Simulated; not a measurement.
Runs of the program on TaP. It takes space group I4_1md (No. 109, tetragonal). The conventional cell has a = 3.325 Å, b = 3.325 Å, c = 11.401 Å, α = 90.00°, β = 90.00°, γ = 90.00°. Ta (site symmetry 2mm) has 6 P at 2.53 to 2.54 Å as nearest neighbours. P (site symmetry 2mm) is surrounded by 6 Ta at 2.53 to 2.54 Å. The cell is a database's computed one.

| task | level | cell | cutoff (eV) | smearing | points for each segment of the path | gap on the mesh (eV) | pressure (GPa) | relaxed volume (Å³/atom) | largest force (eV/Å) |
| --- | --- | --- | --- | --- | --- | --- | --- | --- | --- |
| relaxation of cell and atoms | PBEsol+D3(BJ) | relaxed | 420 | fermi-dirac 0.05 eV | - | 0.02 | 0.0 | 15.00 | - |
| band structure | r2SCAN | as given | 500 | fermi-dirac 0.05 eV | 14 | none | (a) | - | 0.01 |
| relaxation of cell and atoms | BLYP | relaxed | 420 | fermi-dirac 0.05 eV | - | none | 0.0 | (b) | - |
| relaxation of cell and atoms | PBEsol+D4 | relaxed | 420 | fermi-dirac 0.05 eV | - | none | 0.0 | 15.27 | - |
| single point | PBE | as given | 420 | gaussian 0.012 eV | - | none | 1.7 | - | 0.01 |

Alike in all rows: potentials or basis built-in PAW; no spin polarisation; k mesh 11 × 11 × 11.

Task: Estimate the missing entries.

Result: (a) -0.3; (b) 16.59.

Caveats: the PAW data sets come from PBE, with cores solved anew for the run's functional, which leaves a small shift of forces and pressure (some runs); the plane-wave basis is chosen anew once the cell has moved, so the energies of steps on either side of that aren't comparable (some runs); spin-orbit coupling is left out, which moves the levels of the heavy elements (some runs); odd divisions of the mesh miss points on the zone boundary, where band edges often lie, so the gap on the mesh can be too wide (some runs); pairwise dispersion overbinds metals, which lowers pressure and volume (some runs).

A k mesh can miss the band edges, and the runs leave out spin-orbit coupling on Ta.

A gap of «none» marks a metal or a gap under the smearing width.

Wall times with 4 atoms in the input: PBE single point, 12 s; r2SCAN band structure, 59 s; PBEsol+D3(BJ) cell relaxation, 96 s; BLYP cell relaxation, 1.7 min; PBEsol+D4 cell relaxation, 1.7 min. They ran on one thread of Intel Xeon at 2.3 GHz. Launch command: `dft run input.yaml --threads 1 --pin off --max-ram 3584MiB --backend cpu --events-out ev --progress --plain --runs-dir out`. The times give a sense of scale, and aren't a controlled comparison. The hosts were shared, and the program was a development build.
